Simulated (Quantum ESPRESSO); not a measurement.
# HfS3 (P2_1/m) in Quantum ESPRESSO: reference runs

Reference runs on HfS3: the cell as given.

Program: Quantum ESPRESSO 7.5. These are calculated values, not measurements. Logs are shortened: lines on timing, memory, paths and dates and some standing lists are left out, and cuts for length are marked.

**1. The crystal as given**

It takes space group P2_1/m (No. 11, monoclinic). The conventional cell has a = 5.134 Å, b = 3.599 Å, c = 9.169 Å, α = 90.00°, β = 97.56°, γ = 90.00°. Hf (site symmetry m) has 8 S at 2.58 to 2.72 Å as nearest neighbours. S (site symmetry m) has 1 S at 2.07 Å as nearest neighbours. S (site symmetry m) is surrounded by 4 Hf at 2.58 to 2.72 Å. S (site symmetry m) is surrounded by 1 S at 2.07 Å.

The cell is a database's computed one.

**2. Single point, PBE**

Input file pw.in:

```
&CONTROL
  calculation = 'scf'
  prefix = 'pwscf'
  outdir = './tmp'
  pseudo_dir = './pseudo'
  tprnfor = .true.
  tstress = .true.
  disk_io = 'nowf'
/
&SYSTEM
  ibrav = 0
  nat = 8
  ntyp = 2
  ecutwfc = 60
  ecutrho = 440
  nbnd = 40
  occupations = 'smearing'
  smearing = 'fd'
  degauss = 0.00367493
/
&ELECTRONS
  conv_thr = 1.6d-09
  electron_maxstep = 120
  mixing_beta = 0.5
/
ATOMIC_SPECIES
Hf   178.4900 Hf-sp.oncvpsp.upf
S     32.0600 s_pbe_v1.4.uspp.F.UPF
CELL_PARAMETERS angstrom
   5.1340115123    0.0000000000    0.0000000000
   0.0000000000    3.5988844500    0.0000000000
  -1.2058819440    0.0000000000    9.0894540011
ATOMIC_POSITIONS crystal
Hf     0.7144151500    0.2500000000    0.3486404600
Hf     0.2855848500    0.7500000000    0.6513595400
S      0.4728427800    0.7500000000    0.1780485500
S      0.5271572200    0.2500000000    0.8219514500
S      0.7622976400    0.7500000000    0.5519010100
S      0.2377023600    0.2500000000    0.4480989900
S      0.1242709600    0.2500000000    0.8218152200
S      0.8757290400    0.7500000000    0.1781847800
K_POINTS automatic
5 7 3 0 0 0
```

Potentials or basis: SSSP 1.3 efficiency PBE.

Command:

```
OMP_NUM_THREADS=1 mpirun -n 2 pw.x -nk 2 -in pw.in > pw.out
```

pw.out:

```text
This program is part of the open-source Quantum ESPRESSO suite
     for quantum simulation of materials; please cite
[... 13 lines left out ...]
     --------------------
     sticks:   dense  smooth     PW     G-vecs:    dense   smooth      PW
     Sum        2313    1263    349               176753    71171   10691

     Using Slab Decomposition

     bravais-lattice index     =            0
     lattice parameter (alat)  =       9.7019  a.u.
     unit-cell volume          =    1133.3372 (a.u.)^3
     number of atoms/cell      =            8
     number of atomic types    =            2
     number of electrons       =        60.00
     number of Kohn-Sham states=           40
     kinetic-energy cutoff     =      60.0000  Ry
     charge density cutoff     =     440.0000  Ry
     scf convergence threshold =      1.6E-09
     mixing beta               =       0.5000
     number of iterations used =            8  plain     mixing
     Exchange-correlation=  SLA  PW   PBX  PBC
                           (   1   4   3   4   0   0   0)

     celldm(1)=   9.701876  celldm(2)=   0.000000  celldm(3)=   0.000000
     celldm(4)=   0.000000  celldm(5)=   0.000000  celldm(6)=   0.000000

     crystal axes: (cart. coord. in units of alat)
               a(1) = (   1.000000   0.000000   0.000000 )
               a(2) = (   0.000000   0.700989   0.000000 )
               a(3) = (  -0.234881   0.000000   1.770439 )

     reciprocal axes: (cart. coord. in units 2 pi/alat)
               b(1) = (  1.000000 -0.000000  0.132668 )
               b(2) = (  0.000000  1.426556 -0.000000 )
               b(3) = (  0.000000  0.000000  0.564832 )

     PseudoPot. # 1 for Hf read from file:
     Hf-sp.oncvpsp.upf
     Pseudo is Norm-conserving + core correction, Zval = 12.0
     Generated using ONCVPSP code by D. R. Hamann
     Using radial grid of 1656 points,  8 beta functions with:
                l(1) =   0
                l(2) =   0
                l(3) =   1
                l(4) =   1
                l(5) =   2
                l(6) =   2
                l(7) =   3
                l(8) =   3

     PseudoPot. # 2 for S  read from file:
     s_pbe_v1.4.uspp.F.UPF
     Pseudo is Ultrasoft + core correction, Zval =  6.0
     Generated by new atomic code, or converted to UPF format
     Using radial grid of  907 points,  6 beta functions with:
                l(1) =   0
                l(2) =   0
                l(3) =   1
                l(4) =   1
                l(5) =   2
                l(6) =   2
     Q(r) pseudized with  8 coefficients,  rinner =    1.300   1.300   1.300
                                                       1.300   1.300

     atomic species   valence    mass     pseudopotential
     Hf               12.00   178.49000     Hf( 1.00)
     S                 6.00    32.06000     S ( 1.00)

      4 Sym. Ops., with inversion, found ( 2 have fractional translation)

   Cartesian axes

     site n.     atom                  positions (alat units)
         1        Hf     tau(   1) = (   0.6325261   0.1752472   0.6172467  )
         2        Hf     tau(   2) = (   0.1325928   0.5257416   1.1531923  )
         3        S      tau(   3) = (   0.4310226   0.5257416   0.3152241  )
         4        S      tau(   4) = (   0.3340964   0.1752472   1.4552149  )
         5        S      tau(   5) = (   0.6326666   0.5257416   0.9771071  )
         6        S      tau(   6) = (   0.1324524   0.1752472   0.7933319  )
         7        S      tau(   7) = (  -0.0687579   0.1752472   1.4549737  )
         8        S      tau(   8) = (   0.8338768   0.5257416   0.3154653  )

     number of k points=    32  Fermi-Dirac smearing, width (Ry)=  0.0037
                       cart. coord. in units 2pi/alat
        k(    1) = (   0.0000000   0.0000000   0.0000000), wk =   0.0190476
        k(    2) = (   0.0000000   0.0000000   0.1882772), wk =   0.0380952
        k(    3) = (   0.0000000   0.2037938   0.0000000), wk =   0.0380952
        k(    4) = (   0.0000000   0.2037938   0.1882772), wk =   0.0761905
        k(    5) = (   0.0000000   0.4075875   0.0000000), wk =   0.0380952
        k(    6) = (   0.0000000   0.4075875   0.1882772), wk =   0.0761905
[... 24 lines left out ...]
        k(   31) = (   0.4000000   0.6113813   0.2413445), wk =   0.0761905
        k(   32) = (   0.4000000   0.6113813  -0.1352099), wk =   0.0761905

     Dense  grid:   176753 G-vectors     FFT dimensions: (  72,  48, 120)

     Smooth grid:    71171 G-vectors     FFT dimensions: (  48,  36,  90)

     Initial potential from superposition of free atoms

     starting charge      59.9961, renormalised to      60.0000
     Starting wfcs are   44 randomized atomic wfcs

     Self-consistent Calculation

     iteration #  1     ecut=    60.00 Ry     beta= 0.50
     Davidson diagonalization with overlap
     ethr =  1.00E-02,  avg # of iterations =  3.0

     Threshold (ethr) on eigenvalues was too large:
     Diagonalizing with lowered threshold

     Davidson diagonalization with overlap
     ethr =  5.63E-04,  avg # of iterations =  1.9

     total energy              =    -370.86708083 Ry
     estimated scf accuracy    <       0.34138023 Ry

     iteration #  2     ecut=    60.00 Ry     beta= 0.50
     Davidson diagonalization with overlap
     ethr =  5.69E-04,  avg # of iterations =  2.3

     total energy              =    -370.93469068 Ry
     estimated scf accuracy    <       0.04806771 Ry

     iteration #  3     ecut=    60.00 Ry     beta= 0.50
     Davidson diagonalization with overlap
     ethr =  8.01E-05,  avg # of iterations =  5.0

     total energy              =    -370.94436130 Ry
     estimated scf accuracy    <       0.00685764 Ry

     iteration #  4     ecut=    60.00 Ry     beta= 0.50
     Davidson diagonalization with overlap
     ethr =  1.14E-05,  avg # of iterations =  8.7

     total energy              =    -370.94465325 Ry
     estimated scf accuracy    <       0.00285222 Ry

     iteration #  5     ecut=    60.00 Ry     beta= 0.50
     Davidson diagonalization with overlap
     ethr =  4.75E-06,  avg # of iterations =  4.3

     total energy              =    -370.94528259 Ry
     estimated scf accuracy    <       0.00138959 Ry

     iteration #  6     ecut=    60.00 Ry     beta= 0.50
     Davidson diagonalization with overlap
     ethr =  2.32E-06,  avg # of iterations =  1.6

     total energy              =    -370.94546578 Ry
     estimated scf accuracy    <       0.00002366 Ry

     iteration #  7     ecut=    60.00 Ry     beta= 0.50
     Davidson diagonalization with overlap
     ethr =  3.94E-08,  avg # of iterations =  5.1

     total energy              =    -370.94548729 Ry
     estimated scf accuracy    <       0.00001689 Ry

     iteration #  8     ecut=    60.00 Ry     beta= 0.50
     Davidson diagonalization with overlap
     ethr =  2.81E-08,  avg # of iterations =  2.0

     total energy              =    -370.94548903 Ry
     estimated scf accuracy    <       0.00000076 Ry

     iteration #  9     ecut=    60.00 Ry     beta= 0.50
     Davidson diagonalization with overlap
     ethr =  1.26E-09,  avg # of iterations =  4.7

     total energy              =    -370.94548953 Ry
     estimated scf accuracy    <       0.00000015 Ry

     iteration # 10     ecut=    60.00 Ry     beta= 0.50
     Davidson diagonalization with overlap
     ethr =  2.44E-10,  avg # of iterations =  2.8

     total energy              =    -370.94548952 Ry
     estimated scf accuracy    <       0.00000006 Ry

     iteration # 11     ecut=    60.00 Ry     beta= 0.50
     Davidson diagonalization with overlap
     ethr =  9.92E-11,  avg # of iterations =  2.0

     End of self-consistent calculation

          k = 0.0000 0.0000 0.0000 (  8907 PWs)   bands (ev):

   -54.3926 -54.3918 -23.1209 -23.0938 -23.0041 -22.9970 -22.9355 -22.9166
    -7.8199  -7.5649  -5.3156  -4.0217  -2.7311  -2.7145   1.5497   1.8391
     2.4516   2.8349   2.9478   3.8298   3.9610   4.9510   5.3190   6.2626
     6.7249   6.8955   6.9324   7.0605   7.2083   7.3414   8.5340   9.1883
    11.1321  11.2031  11.4416  11.7162  11.8729  12.0499  12.0659  12.3073

          k = 0.0000 0.0000 0.1883 (  8934 PWs)   bands (ev):

   -54.3926 -54.3918 -23.1209 -23.0938 -23.0041 -22.9970 -22.9355 -22.9166
    -7.7618  -7.6337  -5.2979  -4.0217  -2.7333  -2.7123   1.6235   1.8418
     1.9957   2.8383   3.4568   3.8448   3.9370   5.0629   5.3472   5.9559
     6.6484   6.9385   6.9769   7.0531   7.1756   7.3199   8.4785   9.2488
    11.1151  11.2139  11.4900  11.6257  11.9202  11.9450  12.0462  12.4638

          k = 0.0000 0.2038 0.0000 (  8893 PWs)   bands (ev):

   -54.3918 -54.3911 -23.1137 -23.0908 -23.0334 -23.0286 -22.9316 -22.9145
    -7.7209  -7.5065  -5.2527  -4.0169  -2.6870  -2.6722   1.6772   1.8085
     2.6033   2.9419   2.9836   3.6254   3.8360   4.7482   4.8724   6.2196
     6.4143   6.4246   6.6467   6.7146   6.9049   7.0725   9.2425   9.7442
    11.1568  11.4186  11.5403  11.6143  11.6761  11.6979  12.2312  12.4626

          k = 0.0000 0.2038 0.1883 (  8904 PWs)   bands (ev):

   -54.3918 -54.3911 -23.1136 -23.0908 -23.0334 -23.0286 -22.9316 -22.9145
    -7.6739  -7.5607  -5.2415  -4.0169  -2.6893  -2.6700   1.7658   1.8221
     2.1702   2.9685   3.4120   3.5940   3.7809   4.7620   4.9491   6.0784
     6.3649   6.4262   6.6640   6.6926   6.9366   7.0741   9.1456   9.8922
    11.1255  11.5486  11.5820  11.6125  11.6454  11.7330  12.1388  12.4680

          k = 0.0000 0.4076 0.0000 (  8875 PWs)   bands (ev):

   -54.3901 -54.3896 -23.1095 -23.0999 -23.0957 -23.0733 -22.9222 -22.9103
    -7.5041  -7.3831  -5.0366  -4.0559  -2.5848  -2.5746   1.8269   1.9622
     2.5257   2.9005   3.3597   3.3719   3.4983   4.4184   4.5435   5.6408
     5.6547   5.8242   6.0470   6.1753   6.6605   6.6768  10.3204  10.5174
    11.3683  11.4083  11.4873  11.5706  11.9108  12.2472  12.6185  12.7426

          k = 0.0000 0.4076 0.1883 (  8871 PWs)   bands (ev):

   -54.3901 -54.3896 -23.1095 -23.1000 -23.0956 -23.0733 -22.9222 -22.9103
    -7.4876  -7.4008  -5.0353  -4.0560  -2.5868  -2.5727   1.7947   2.0715
     2.6300   2.7761   3.1157   3.3605   3.6389   4.3416   4.6036   5.6133
     5.6952   5.9260   6.0555   6.1849   6.6375   6.7049  10.2528  10.5132
    11.3264  11.4162  11.5301  11.6648  11.9885  12.2482  12.4165  12.7371
[... 179 lines left out ...]
   -54.3899 -54.3898 -23.1051 -23.1015 -23.0901 -23.0825 -22.9208 -22.9172
    -7.3296  -7.2501  -4.6526  -4.3430  -3.3152  -3.2340   2.3437   2.8467
     3.0313   3.4205   3.6058   3.8816   3.9449   4.0316   4.6504   4.8723
     5.4978   5.6753   6.1268   6.3009   6.5009   6.5839   9.3334   9.5204
    10.5393  10.5898  10.7868  11.1768  11.4812  11.9676  12.4335  12.5135

          k = 0.4000 0.6114 0.0531 (  8902 PWs)   bands (ev):

   -54.3886 -54.3885 -23.1566 -23.1557 -23.0782 -23.0759 -22.9146 -22.9132
    -7.1894  -7.1617  -4.3823  -4.2476  -3.2284  -3.2017   1.9532   2.1181
     3.1737   3.2760   3.8023   3.9940   4.0436   4.0538   4.4322   4.5675
     5.3478   5.5617   5.7269   5.9335   6.3874   6.4479   9.4549   9.5295
    10.6373  10.9582  11.2250  11.3661  11.7641  12.0852  12.4013  12.4978

          k = 0.4000 0.6114 0.2413 (  8888 PWs)   bands (ev):

   -54.3886 -54.3885 -23.1566 -23.1557 -23.0782 -23.0759 -22.9146 -22.9132
    -7.1899  -7.1612  -4.3819  -4.2475  -3.2299  -3.2001   1.9317   2.0477
     3.3129   3.4577   3.7284   3.9676   4.0059   4.1033   4.3249   4.4859
     5.3843   5.5387   5.7760   5.9916   6.3209   6.3943   9.4909   9.5054
    10.6307  10.9717  11.1649  11.4402  11.9145  12.1672  12.4357  12.5742

          k = 0.4000 0.6114-0.1352 (  8878 PWs)   bands (ev):

   -54.3886 -54.3885 -23.1566 -23.1557 -23.0782 -23.0759 -22.9146 -22.9132
    -7.1894  -7.1618  -4.3821  -4.2472  -3.2254  -3.2044   1.9135   2.0761
     3.2721   3.3491   3.9069   3.9986   4.0190   4.1455   4.2866   4.3994
     5.4363   5.5530   5.7283   5.9413   6.3428   6.3876   9.4559   9.5469
    10.7189  11.0410  11.2424  11.3934  11.7231  12.0547  12.5030  12.5740

     the Fermi energy is     7.9388 ev

!    total energy              =    -370.94548954 Ry
     estimated scf accuracy    <          1.6E-09 Ry
     smearing contrib. (-TS)   =      -0.00000009 Ry
     internal energy E=F+TS    =    -370.94548945 Ry

     The total energy is F=E-TS. E is the sum of the following terms:
     one-electron contribution =    -128.40076949 Ry
     hartree contribution      =      86.12968865 Ry
     xc contribution           =    -107.92133395 Ry
     ewald contribution        =    -220.75307465 Ry

     convergence has been achieved in  11 iterations

     Forces acting on atoms (cartesian axes, Ry/au):

     atom    1 type  1   force =     0.00007228    0.00000000    0.00310719
     atom    2 type  1   force =    -0.00007228    0.00000000   -0.00310719
     atom    3 type  2   force =    -0.01718507    0.00000000   -0.00286417
     atom    4 type  2   force =     0.01718507    0.00000000    0.00286417
     atom    5 type  2   force =    -0.00021191    0.00000000    0.00573778
     atom    6 type  2   force =     0.00021191    0.00000000   -0.00573778
     atom    7 type  2   force =    -0.01739498   -0.00000000    0.00325312
     atom    8 type  2   force =     0.01739498   -0.00000000   -0.00325312

     Total force =     0.036313     Total SCF correction =     0.000123

     Computing stress (Cartesian axis) and pressure

          total   stress  (Ry/bohr**3)                   (kbar)     P=       20.45
   0.00016276   0.00000000   0.00000185           23.94        0.00        0.27
   0.00000000   0.00012198   0.00000000            0.00       17.94        0.00
   0.00000185   0.00000000   0.00013224            0.27        0.00       19.45

=------------------------------------------------------------------------------=
   JOB DONE.
=------------------------------------------------------------------------------=
```

Wall time 2.5 min (2 MPI ranks of Arm Neoverse V2, shared host); peak memory 1.1 GiB.

What came out:

| Item | Value |
| --- | --- |
| Free energy | -5046.9705 eV |
| Pressure | 2.0 GPa |
| Largest force | 0.455 eV/Å |
| Band gap on the k mesh | 1.13 eV, indirect (least direct gap 1.16 eV) |

Forces in eV/Å, atoms in the order of the input:
```
Hf   0.002  0.000  0.080
Hf  -0.002  0.000 -0.080
S   -0.442  0.000 -0.074
S    0.442  0.000  0.074
S   -0.005  0.000  0.148
S    0.005  0.000 -0.148
S   -0.447  0.000  0.084
S    0.447  0.000 -0.084
```

Stress tensor (GPa, compression positive):
```
2.39 0.00 0.03
0.00 1.79 0.00
0.03 0.00 1.95
```

Caveat: spin-orbit coupling is left out, which moves the levels of the heavy elements; an odd mesh through Γ misses points on the zone boundary, where band edges often lie; this functional lacks dispersion, which binds the layers, so the pressure and a relaxed spacing across them are unreliable.

**3. Comparison with measurements**

Step 2. The gap isn't set beside the measured one, since this odd mesh misses points on the zone boundary.
